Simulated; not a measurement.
ScC:

```
CELL_PARAMETERS angstrom
0.00000 2.34287 2.34287
2.34287 0.00000 2.34287
2.34287 2.34287 0.00000
ATOMIC_POSITIONS crystal
Sc 0.00000 0.00000 0.00000
C 0.50000 0.50000 0.50000
```

The cell comes from a database or a generator and needn't be the stable form of this composition.

```yaml
Program: an electronic-structure code
Task: single point
Functional: PBE
Potentials_or_basis: built-in PAW
Cutoff: "420 eV (not typed: the program's choice for these potentials)"
k_mesh: 10 × 10 × 10
Occupations: fermi-dirac, width 0.05 eV
Spin: no spin polarisation
```

On this cell: pressure -0.5 GPa; largest force zero by symmetry; band gap on the k mesh none (metal or under the smearing width).

The same run follows on a disturbed copy (atoms moved at random, drawn with an rms of 0.05 Å):

```
Sc C
1.0
     0.00000    2.34287    2.34287
     2.34287    0.00000    2.34287
     2.34287    2.34287    0.00000
Sc C
1 1
Direct
  0.00623 0.99861 0.00765
  0.49229 0.51398 0.50625
```

What does the disturbed cell give?

The energy (extrapolated to zero smearing) moves by +2.8 meV/atom; pressure -0.4 GPa; largest force 0.252 eV/Å; band gap on the k mesh none (metal or under the smearing width).

Forces on the atoms (eV/Å):
```
Sc   0.168 -0.186  0.017
C   -0.168  0.186 -0.017
```

Stress tensor (GPa, compression positive):
```
-0.35  0.05  0.00
 0.05 -0.30  0.01
 0.00  0.01 -0.57
```

Time and hardware: of two timed runs behind this (PBE single point; inputs of 2 atoms), the shorter needed 0.52 s of wall time and the longer 5.3 s, on 2 threads of Arm Neoverse V2. Launch command: `dft run input.yaml --threads 2 --pin off --max-ram 5120MiB --backend cpu --events-out ev --progress --plain --runs-dir out`. The hosts were shared, so the times are rough. The program was a development build.
